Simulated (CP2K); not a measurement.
# Al2O3 (P1) in CP2K: reference runs

Reference runs on Al2O3: the cell as given.

Everything below comes from runs of CP2K 2026.2. Logs are shortened: lines on timing, memory, paths and dates and some standing lists are left out, and cuts for length are marked.

### Step 1. The cell of the first run

The typed cell holds 10 atoms: a = 2.884 Å, b = 4.996 Å, c = 9.772 Å, α = 104.81°, β = 98.49°, γ = 90.00°.

The cell comes from a database or a generator and needn't be the stable form of this composition.

### Step 2. Single point, PBE (all O atoms moved 0.3 Å in one direction)

Input file al2o3_scf.inp:

```
&GLOBAL
  PROJECT al2o3_scf
  RUN_TYPE ENERGY_FORCE
  PRINT_LEVEL LOW
&END GLOBAL
&FORCE_EVAL
  METHOD QS
  STRESS_TENSOR ANALYTICAL
  &DFT
    BASIS_SET_FILE_NAME BASIS_MOLOPT_UZH
    POTENTIAL_FILE_NAME POTENTIAL_UZH
    &MGRID
      CUTOFF 600
      REL_CUTOFF 60
      NGRIDS 4
    &END MGRID
    &QS
      METHOD GPW
      EPS_DEFAULT 1.0E-10
    &END QS
    &KPOINTS
      SCHEME MONKHORST-PACK 9 6 3
      GAMMA_CENTERED T
      SYMMETRY T
      SYMMETRY_BACKEND SPGLIB
    &END KPOINTS
    &SCF
      SCF_GUESS ATOMIC
      EPS_SCF 1.0E-6
      MAX_SCF 100
      ADDED_MOS 26
      CHOLESKY OFF
      EPS_EIGVAL 1.0E-7
      &DIAGONALIZATION ON
        ALGORITHM STANDARD
      &END DIAGONALIZATION
      &MIXING ON
        METHOD BROYDEN_MIXING
        ALPHA 0.4
        BETA 1.5
        NBUFFER 8
      &END MIXING
      &SMEAR ON
        METHOD FERMI_DIRAC
        ELECTRONIC_TEMPERATURE 580.23
      &END SMEAR
    &END SCF
    &XC
      &XC_FUNCTIONAL PBE
      &END XC_FUNCTIONAL
    &END XC
    &PRINT
      &KPOINTS ON
      &END KPOINTS
      &MULLIKEN ON
      &END MULLIKEN
      &MO ON
        ENERGIES T
        OCCUPATION_NUMBERS T
        &EACH
          QS_SCF 0
        &END EACH
        ADD_LAST NUMERIC
      &END MO
      &LOWDIN ON
      &END LOWDIN
      &HIRSHFELD ON
        SHAPE_FUNCTION DENSITY
      &END HIRSHFELD
    &END PRINT
  &END DFT
  &SUBSYS
    &CELL
      A 2.8843249500 0.0000000000 0.0000000000
      B 0.0000000000 4.9957973600 0.0000000000
      C -1.4421624700 -2.4978986800 9.3367544600
      PERIODIC XYZ
    &END CELL
    &COORD
      Al  1.5798021341 2.4907294360 7.8205375221
      Al  0.1376396591 -0.0071692440 7.8205375221
      Al  1.5798021306 2.4907294360 1.2846661743
      Al  0.1376396556 -0.0071692440 1.2846661743
      O   1.3504027282 -0.8278533807 7.3382195535
      O   -0.0917597468 1.6700452993 7.3382195535
      O   1.3504026955 0.8374123893 0.0771835879
      O   2.7925651705 3.3353110693 0.0771835879
      O   1.3504027254 4.1679439793 2.1529020822
      O   -0.0917597496 1.6700452993 2.1529020822
    &END COORD
    &KIND Al
      BASIS_SET TZVP-MOLOPT-PBE-GTH-q3
      POTENTIAL GTH-PBE-q3
    &END KIND
    &KIND O
      BASIS_SET TZVP-MOLOPT-PBE-GTH-q6
      POTENTIAL GTH-PBE-q6
    &END KIND
    &PRINT
      &ATOMIC_COORDINATES ON
      &END ATOMIC_COORDINATES
      &CELL ON
      &END CELL
    &END PRINT
  &END SUBSYS
  &PRINT
    &FORCES ON
    &END FORCES
    &STRESS_TENSOR ON
    &END STRESS_TENSOR
  &END PRINT
&END FORCE_EVAL
```

Potentials or basis: POTENTIAL_UZH Al GTH-PBE-q3, O GTH-PBE-q6; TZVP-MOLOPT-PBE-GTH basis.

Started as:

```console
> OMP_NUM_THREADS=1 cp2k.psmp -i al2o3_scf.inp -o al2o3_scf.out
```

al2o3_scf.out:

```text

 CP2K| version string:                                       CP2K version 2026.2
 CP2K| Input file name                                             al2o3_scf.inp

 GLOBAL| Force Environment number                                              1
 GLOBAL| Basis set file name                                    BASIS_MOLOPT_UZH
 GLOBAL| Potential file name                                       POTENTIAL_UZH
 GLOBAL| MM Potential file name                                     MM_POTENTIAL
 GLOBAL| Coordinate file name                                      __STD_INPUT__
 GLOBAL| Method name                                                        CP2K
 GLOBAL| Project name                                                  al2o3_scf
 GLOBAL| Run type                                                   ENERGY_FORCE
 GLOBAL| FFT library                                                       FFTW3
[... 8 lines left out ...]
 GLOBAL| CPU model name                                                  UNKNOWN

 CELL| Volume [angstrom^3]:                                           134.537991
 CELL| Vector a [angstrom]:       2.884     0.000     0.000   |a| =     2.884325
 CELL| Vector b [angstrom]:       0.000     4.996     0.000   |b| =     4.995797
 CELL| Vector c [angstrom]:      -1.442    -2.498     9.337   |c| =     9.772119
 CELL| Angle (b,c), alpha [degree]:                                   104.810020
 CELL| Angle (a,c), beta  [degree]:                                    98.486669
 CELL| Angle (a,b), gamma [degree]:                                    90.000000
 CELL| Numerically orthorhombic:                                              NO
 CELL| Periodicity                                                           XYZ

 CELL_REF| Volume [angstrom^3]:                                       134.537991
 CELL_REF| Vector a [angstrom     2.884     0.000     0.000   |a| =     2.884325
 CELL_REF| Vector b [angstrom     0.000     4.996     0.000   |b| =     4.995797
 CELL_REF| Vector c [angstrom    -1.442    -2.498     9.337   |c| =     9.772119
 CELL_REF| Angle (b,c), alpha [degree]:                               104.810020
 CELL_REF| Angle (a,c), beta  [degree]:                                98.486669
 CELL_REF| Angle (a,b), gamma [degree]:                                90.000000
 CELL_REF| Numerically orthorhombic:                                          NO
 CELL_REF| Periodicity                                                       XYZ
[... 9 lines left out ...]
 TOTAL NUMBERS AND MAXIMUM NUMBERS

  Total number of            - Atomic kinds:                                   2
                             - Atoms:                                         10
                             - Shell sets:                                    10
                             - Shells:                                        70
                             - Primitive Cartesian functions:                 46
                             - Cartesian basis functions:                    180
                             - Spherical basis functions:                    170

  Maximum angular momentum of- Orbital basis functions:                        2
                             - Local part of the GTH pseudopotential:          2
                             - Non-local part of the GTH pseudopotential:      2

 MODULE QUICKSTEP: ATOMIC COORDINATES IN ANGSTROM

   Atom Kind Element         X             Y             Z       Z(eff)     Mass
      1    1 Al   13      1.579802      2.490729      7.820538   3.0000  26.9815
      2    1 Al   13      0.137640     -0.007169      7.820538   3.0000  26.9815
      3    1 Al   13      1.579802      2.490729      1.284666   3.0000  26.9815
      4    1 Al   13      0.137640     -0.007169      1.284666   3.0000  26.9815
      5    2 O     8      1.350403     -0.827853      7.338220   6.0000  15.9994
      6    2 O     8     -0.091760      1.670045      7.338220   6.0000  15.9994
      7    2 O     8      1.350403      0.837412      0.077184   6.0000  15.9994
      8    2 O     8      2.792565      3.335311      0.077184   6.0000  15.9994
      9    2 O     8      1.350403      4.167944      2.152902   6.0000  15.9994
     10    2 O     8     -0.091760      1.670045      2.152902   6.0000  15.9994

 SCF PARAMETERS         Density guess:                                    ATOMIC
[... 9 lines left out ...]
                        --------------------------------------------------------
                        level_shift [a.u.]:                             0.000000
                        added MOs                                        26    0
                        --------------------------------------------------------
                        Mixing method:                            BROYDEN_MIXING
[... 11 lines left out ...]
 *******************************************************************************
[... 86 lines left out ...]
    21 Broy./Diag. 0.40E+00    6.5     0.00000312      -104.9723366332  1.65E-05
    22 Broy./Diag. 0.40E+00    6.5     0.00000120      -104.9723523658 -1.57E-05
    23 Broy./Diag. 0.40E+00    6.5     0.00000097      -104.9723407132  1.17E-05

  *** SCF run converged in    23 steps ***

  Electronic density on regular grids:        -47.9999999948        0.0000000052
  Core density on regular grids:               47.9999999961       -0.0000000039
  Total charge density on r-space grids:        0.0000000013
  Total charge density g-space grids:           0.0000000013

  Overlap energy of the core charge distribution:               0.00000016262463
  Self energy of the core charge distribution:               -271.81710160251527
  Core Hamiltonian energy:                                     77.40584788971361
  Hartree energy:                                             114.42663746614087
  Exchange-correlation energy:                                -24.98772462911985
  Electronic entropic energy:                                  -0.00000000000021
  Fermi energy:                                                 0.14989530004557

  Total energy:                                              -104.97234071315619
  Total energy (extrapolated to T->0):                       -104.97234071315609

 MO| EIGENVALUES AND OCCUPATION NUMBERS FOR K POINT 1
 MO|
 MO|  Index      Eigenvalue [a.u.]        Eigenvalue [eV]             Occupation
 MO|      1              -0.668232             -18.183523               2.000000
 MO|      2              -0.663751             -18.061581               2.000000
 MO|      3              -0.582063             -15.838746               2.000000
 MO|      4              -0.579863             -15.778882               2.000000
 MO|      5              -0.487174             -13.256687               2.000000
 MO|      6              -0.484407             -13.181396               2.000000
[... 774 lines left out ...]
 MO|     49               0.748910              20.378888               0.000000
 MO|     50               0.756292              20.579754               0.000000
 MO| Sum:                                                              48.000000
 MO| E(Fermi):            0.149895 a.u.          4.078859 eV
 MO| Band gap:            0.206141 a.u.          5.609394 eV

 [... the levels of further k-points ...]

 !-----------------------------------------------------------------------------!
                     Mulliken Population Analysis

 #  Atom  Element  Kind  Atomic population                           Net charge
       1     Al       1          1.579382                              1.420618
       2     Al       1          1.579443                              1.420557
       3     Al       1          1.562841                              1.437159
       4     Al       1          1.562873                              1.437127
       5     O        2          6.849332                             -0.849332
       6     O        2          6.849323                             -0.849323
       7     O        2          7.192902                             -1.192902
       8     O        2          7.192889                             -1.192889
       9     O        2          6.815510                             -0.815510
      10     O        2          6.815505                             -0.815505
 # Total charge                             48.000000                  0.000000

 !-----------------------------------------------------------------------------!

 !-----------------------------------------------------------------------------!
                           Hirshfeld Charges

  #Atom  Element  Kind  Ref Charge     Population                    Net charge
      1       Al     1       3.000          2.468                         0.532
      2       Al     1       3.000          2.468                         0.532
      3       Al     1       3.000          2.615                         0.385
      4       Al     1       3.000          2.615                         0.385
      5       O      2       6.000          6.325                        -0.325
      6       O      2       6.000          6.325                        -0.325
      7       O      2       6.000          6.246                        -0.246
      8       O      2       6.000          6.246                        -0.246
      9       O      2       6.000          6.346                        -0.346
     10       O      2       6.000          6.346                        -0.346

  Total Charge                                                           -0.000
 !-----------------------------------------------------------------------------!

 LOWDIN POPULATION ANALYSIS

 #  Atom  Element  Kind  Atomic population                           Net charge
       1     Al       1          3.084232                             -0.084232
       2     Al       1          3.084242                             -0.084242
       3     Al       1          3.148683                             -0.148683
       4     Al       1          3.148699                             -0.148699
       5     O        2          5.743248                              0.256752
       6     O        2          5.743229                              0.256771
       7     O        2          6.067233                             -0.067233
       8     O        2          6.067221                             -0.067221
       9     O        2          5.956608                              0.043392
      10     O        2          5.956606                              0.043394
 # Total charge                             48.000000                  0.000000

 ENERGY| Total FORCE_EVAL ( QS ) energy [hartree]           -104.972336191348333

 FORCES| Atomic forces [hartree/bohr]
 FORCES|   Atom     x               y               z               |f|
 FORCES|      1 -1.19659669E-01  5.78334987E-02  7.97395690E-02   1.54988867E-01
 FORCES|      2 -1.19656694E-01  5.78137279E-02  7.97343581E-02   1.54976512E-01
 FORCES|      3 -5.10746355E-02  1.78615272E-02  6.42177910E-02   8.39736699E-02
 FORCES|      4 -5.10759465E-02  1.78627439E-02  6.42157240E-02   8.39731454E-02
 FORCES|      5  1.23887854E-01 -5.71682296E-02 -6.69326739E-02   1.51974964E-01
 FORCES|      6  1.22205123E-01 -5.67121833E-02 -6.69379953E-02   1.50436230E-01
 FORCES|      7  1.98800037E-03  2.26313932E-03 -4.92987317E-02   4.93906761E-02
 FORCES|      8  3.70478136E-03  9.30058586E-04 -4.92588158E-02   4.94066933E-02
 FORCES|      9  4.39781565E-02 -2.12401686E-02 -3.12869193E-02   5.80008131E-02
 FORCES|     10  4.56885205E-02 -1.94424487E-02 -3.05061808E-02   5.82758679E-02
 FORCES| Sum    -1.45090022E-05  1.66533685E-06 -6.31387446E-03
 FORCES| Total atomic force                                       6.31389135E-03

 STRESS| Analytical stress tensor [bar]
 STRESS|                        x                   y                   z
 STRESS|      x        1.41529636130E+05  -1.61955294262E+05  -4.06914427819E+04
 STRESS|      y       -1.61955294262E+05   6.81393364998E+04   6.65694124500E+03
 STRESS|      z       -4.06914427819E+04   6.65694124500E+03   1.83131982996E+04
 STRESS| 1/3 Trace                                             7.59940569766E+04
 STRESS| Determinant                                          -3.35094173914E+14

 STRESS| Eigenvectors and eigenvalues of the analytical stress tensor [bar]
 STRESS|                        1                   2                   3
 STRESS| Eigenvalues  -6.62759249590E+04   1.83233414897E+04   2.75934754399E+05
 STRESS|      x           0.625465686727     -0.045349327598      0.778932675662
 STRESS|      y           0.741605220579     -0.275740824381     -0.611546150817
 STRESS|      z           0.242516744859      0.960161671937     -0.138835125984
```

Run time: 2.7 min. Hardware: 1 thread of Arm Neoverse V1, shared host; peak memory 0.8 GiB.

Results:

| Item | Value |
| --- | --- |
| Free energy | -2856.4425 eV |
| Pressure | 7.6 GPa |
| Band gap on the k mesh | 2.32 eV |
| Mulliken charges | Al +1.42, +1.44; O -0.85, -1.19, -0.82 e |
| Hirshfeld charges | Al +0.53, +0.39; O -0.33, -0.25, -0.35 e |

Stress tensor (GPa, compression positive):
```
 14.15 -16.20  -4.07
-16.20   6.81   0.67
 -4.07   0.67   1.83
```

Levels at points of the mesh, in eV from the valence-band top:
| k point | band 22 | band 23 | band 24 | band 25 | band 26 | band 27 |
| --- | --- | --- | --- | --- | --- | --- |
| (0.00, 0.00, 0.00) | -0.75 | -0.68 | 0.00 | 2.32 | 4.60 | 4.88 |
| (0.00, 0.50, 0.00) | -0.81 | -0.54 | -0.54 | 4.30 | 4.30 | 5.61 |

Caveat: Mulliken charges move with the basis; an odd mesh through Γ misses points on the zone boundary, where band edges often lie; the basis of atomic orbitals isn't converged, which shifts pressures, moduli and gaps.
